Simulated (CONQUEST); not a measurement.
## Sn under changes of volume

One of the cells (33.803 Å³/atom); the others are scaled copies at fixed shape and fractional positions:

```
CELL_PARAMETERS angstrom
4.57264 0.00000 0.00000
0.00000 4.57264 0.00000
0.00000 0.00000 6.46669
ATOMIC_POSITIONS crystal
Sn 0.00000 0.50000 0.25000
Sn 0.50000 0.00000 0.75000
Sn 0.00000 0.00000 0.50000
Sn 0.50000 0.50000 0.00000
```

This isn't the form of Sn at room conditions, which is tetragonal (white tin).

```yaml
Program: CONQUEST 1.3
Functional: PBE
Potentials_or_basis: PseudoDojo NC PBE, DZ, grid of 48 × 48 × 64 points
k_mesh: 6 × 6 × 4
Occupations: fermi-dirac, width 0.05 eV
Spin: no spin polarisation
```

```tsv
volume (Å³/atom)	energy over the lowest point (meV/atom)	pressure (GPa)
31.775	?	?
32.451	65.80	5.9
33.127	43.65	4.7
33.803	26.33	3.5
34.479	14.26	2.5
35.155	5.59	1.7
35.831	0.00	0.9
```

Problem. What does the run at 31.775 Å³/atom give?

Solution. Energy over the lowest point 92.30 meV/atom; pressure 6.8 GPa.

Worked out: A Birch-Murnaghan fit of order 3 (a polynomial in V^(-2/3)) to the other rows has no minimum within the range. It gives 94.72 meV/atom at 31.775 Å³/atom, against the run's 92.30, and -dE/dV = 7.7 GPa, against 6.8.

Energies are extrapolated to zero smearing.

Caveats: the atomic basis is small; the basis of atomic orbitals isn't converged, which shifts pressures, moduli and gaps; the run breaks the cell's symmetry a little.

Run times: 7 timed runs behind this (PBE equation of state) took 31 to 36 s of wall time each (median 32 s), on one thread of AMD EPYC 7R43 (Zen 3). Launch command: `Conquest`. The hosts were shared with other jobs, which can slow a run.
